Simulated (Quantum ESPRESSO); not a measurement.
CdSe, 2 atoms in the cell. It takes space group F-43m (No. 216, cubic). The conventional cell has a = 6.141 Å, b = 6.141 Å, c = 6.141 Å, α = 90.00°, β = 90.00°, γ = 90.00°. Cd (site symmetry -43m) has 4 Se at 2.66 Å as nearest neighbours. Se (site symmetry -43m) has 4 Cd at 2.66 Å as nearest neighbours. Measurements of this composition are mostly on another form, of space group No. 186.

| Item | Value |
| --- | --- |
| Program | Quantum ESPRESSO 7.5 |
| Task | equation of state |
| Functional | BLYP |
| Dispersion | D4 |
| Potentials or basis | PseudoDojo 0.4.1 SR PBE standard |
| Cutoff | 1388 eV |
| Density cutoff | 5551 eV |
| k mesh | 8 × 8 × 8 |
| Occupations | fermi-dirac, width 0.05 eV |
| Spin | no spin polarisation |
| Dispersion computed by | dftd4 4.3.1 through ASE |
| Mixing beta | 0.5 |
| Most SCF iterations | 120 |
| SCF threshold | 4e-10 Ry |

Potentials or basis: PseudoDojo 0.4.1 SR PBE standard.

The run is started by

```console
$ OMP_NUM_THREADS=1 python run.py
```

Hardware: 1 thread of INTEL(R) XEON(R) PLATINUM 8581C CPU @ 2.10GHz (Emerald Rapids) (shared host).

Task: How long does it take, and how much memory?

Result: Wall time 13 min on 1 thread of INTEL(R) XEON(R) PLATINUM 8581C CPU @ 2.10GHz (Emerald Rapids), on a shared host, peak memory 0.27 GiB. Counts: scf iterations 8, k pools 1, g dense 57439.
